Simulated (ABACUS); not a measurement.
## ZrS: single point with PBE

ZrS:

```xyz
2
Lattice="0.0000 2.6250 2.6250 2.6250 0.0000 2.6250 2.6250 2.6250 0.0000" Properties=species:S:1:pos:R:3 pbc="T T T"
Zr    0.0001   -0.0236    0.0543
S     2.5906    2.6158    2.6113
```

The cell isn't the ideal one: atoms moved at random, drawn with an rms of 0.05 Å.

```
Program             : ABACUS 3.10.1
Task                : single point
Functional          : PBE
Potentials or basis : PseudoDojo NC SR 0.4.1 PBE standard
Cutoff              : 1361 eV
Density cutoff      : 5442 eV
Basis               : DZP LCAO (the cutoffs set its grid)
k mesh              : 9 × 9 × 9
Occupations         : fermi-dirac, width 0.05 eV
Spin                : no spin polarisation
```

```
Pressure               : -0.4 GPa
Largest force          : 0.394 eV/Å
Band gap on the k mesh : none (metal or under the smearing width)
Mulliken charges       : Zr +0.29; S -0.29 e
```

Forces on the atoms (eV/Å):
```
Zr  -0.169  0.069 -0.349
S    0.169 -0.069  0.349
```

Stress tensor (GPa, compression positive):
```
-0.61  0.03 -0.14
 0.03 -0.85  0.06
-0.14  0.06  0.23
```

Levels at points of the mesh, in eV from the Fermi level:
| k point | band 7 | band 8 | band 9 | band 10 | band 11 | band 12 |
| --- | --- | --- | --- | --- | --- | --- |
| (0.00, 0.00, 0.00) | -3.57 | -3.57 | -1.31 | -1.26 | -1.24 | -0.61 |

Run time: 11 s on 4 MPI ranks on Intel(R) Xeon(R) Platinum 8488C (Sapphire Rapids), on a shared host, peak memory 0.56 GiB a rank.

Caveat: the atomic orbitals were generated for these runs and aren't a published set; Mulliken charges move with the basis; the basis of atomic orbitals isn't converged, which shifts pressures, moduli and gaps.
